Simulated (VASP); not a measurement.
# NbPd3: relaxation of cell and atoms with PBE

Crystal: NbPd3.

```xyz
4
Lattice="0.0000 3.9376 0.0000 3.9376 0.0000 0.0000 1.9688 1.9688 -3.9998" Properties=species:S:1:pos:R:3 pbc="T T T"
Nb    0.0000    0.0000    0.0000
Pd    1.9688    3.9376   -1.9999
Pd    3.9376    1.9688   -1.9999
Pd    1.9688    1.9688    0.0000
```

| Property | Result |
| --- | --- |
| Program | VASP 6.6.1 |
| Task | relaxation of cell and atoms |
| Functional | PBE |
| Potentials or basis | VASP PAW PBE potentials, release 64 (Nb_sv, Pd) |
| Cutoff | 600 eV |
| k mesh | 8 × 8 × 8 |
| Occupations | fermi-dirac, width 0.1 eV |
| Spin | no spin polarisation |
| Dipole correction | no |
| Further INCAR settings | ALGO = Fast; EDIFF = 1e-06; IBRION = 2; EDIFFG = -0.01; NSW = 60; ISIF = 3 |

```
Relaxed volume                         : 15.58 Å³/atom
Relaxed cell                           : a = 3.931 Å, b = 3.931 Å, c = 4.899 Å, α = 66.35°, β = 66.35°, γ = 90.00°
Space group after relaxing (to 0.05 Å) : I4/mmm (No. 139)
Energy gained by relaxing              : 0.8 meV/atom
Ionic steps                            : 5
Pressure after relaxing                : 0.0 GPa
Band gap on the k mesh                 : none (metal or under the smearing width)
```

Step by step:
```csv
step,energy change (eV),largest force (eV/Å),pressure (GPa),volume (Å³)
1,0.0000,0.0000,1.03,62.01
2,0.0006,0.0000,-1.75,62.91
3,-0.0018,0.0000,-0.34,62.42
4,-0.0029,0.0000,-0.06,62.35
5,-0.0030,0.0000,0.00,62.33
```

Final structure:
```
Nb Pd
1.0
     0.00000    3.93060    0.00000
     3.93060    0.00000    0.00000
     1.96530    1.96530   -4.03414
Nb Pd
1 3
Direct
  0.00000 0.00000 0.00000
  0.75000 0.25000 0.50000
  0.25000 0.75000 0.50000
  0.50000 0.50000 0.00000
```

Levels at points of the mesh, in eV from the Fermi level:
| k point | band 17 | band 18 | band 19 | band 20 | band 21 | band 22 | band 23 | band 24 | band 25 |
| --- | --- | --- | --- | --- | --- | --- | --- | --- | --- |
| (0.00, 0.00, 0.00) | -2.18 | -1.98 | -1.44 | -0.38 | 0.64 | 1.04 | 1.26 | 1.26 | 2.55 |
| (0.50, 0.00, 0.00) | -2.36 | -2.15 | -2.07 | -1.15 | -1.02 | -0.49 | -0.08 | 0.97 | 1.61 |
| (0.50, 0.50, 0.00) | -2.48 | -2.00 | -1.69 | -1.09 | 0.54 | 0.65 | 0.79 | 1.18 | 1.69 |
| (0.00, 0.00, 0.50) | -1.40 | -1.40 | -1.32 | -1.06 | -0.39 | 1.48 | 1.83 | 1.99 | 1.99 |

Run time: 6.8 min on 1 thread of AMD EPYC 9R14 (Zen 4), with other jobs on the host, peak memory 0.24 GiB.

PBE usually gives volumes a little too large and moduli too small. Zero-point motion and thermal expansion aren't in these numbers.
